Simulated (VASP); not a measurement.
Runs of VASP 6.6.1 on ScF3. It takes space group Pm-3m (No. 221, cubic). Conventional cell: a = 4.012 Å, b = 4.012 Å, c = 4.012 Å, α = 90.00°, β = 90.00°, γ = 90.00°. Sc (site symmetry m-3m) has 6 F at 2.01 Å as nearest neighbours. F (site symmetry 4/mmm) is surrounded by 2 Sc at 2.01 Å. 

```csv
task,level,cell,cutoff (eV),gap on the mesh (eV),pressure (GPa),relaxed volume (Å³/atom)
band structure,AM05,as given,520,6.30,1.8,-
relaxation of cell and atoms,PW91,relaxed,600,(a),0.0,16.79
relaxation of cell and atoms,revPBE,relaxed,600,(c),0.0,17.27
band structure,PW91,as given,520,6.34,3.9,-
relaxation of cell and atoms,AM05,relaxed,600,(b),0.0,16.44
band structure,BLYP,as given,520,6.35,5.9,-
relaxation of cell and atoms,BLYP,relaxed,600,6.02,0.0,17.16
band structure,revPBE,as given,520,6.40,-,-
```

Alike in all rows: potentials or basis VASP PAW PBE potentials, release 64 (Sc_sv, F); no spin polarisation; k mesh 7 × 7 × 7; smearing fermi-dirac 0.05 eV.

Problem. Estimate the missing entries.

Solution. (a) 6.13; (b) 6.21; (c) 6.04.

Caveats: the PAW data sets were made with another functional, which shifts forces and pressure a little; an odd mesh through Γ misses points on the zone boundary, where band edges often lie (some runs).

Runs at the PBE level aren't shown here.

Cost: 8 timed runs behind this (inputs of 4 atoms) needed 23 to 53 s of wall time each (median 42 s), on one MPI rank of Intel Xeon 6975P-C (Granite Rapids). For example: PW91 cell relaxation, 23 s; revPBE cell relaxation, 25 s; BLYP band structure, 39 s; BLYP cell relaxation, 45 s; PW91 band structure, 47 s; AM05 band structure, 53 s. Each time covers all that its run computed. The hosts were shared, so the times are rough.
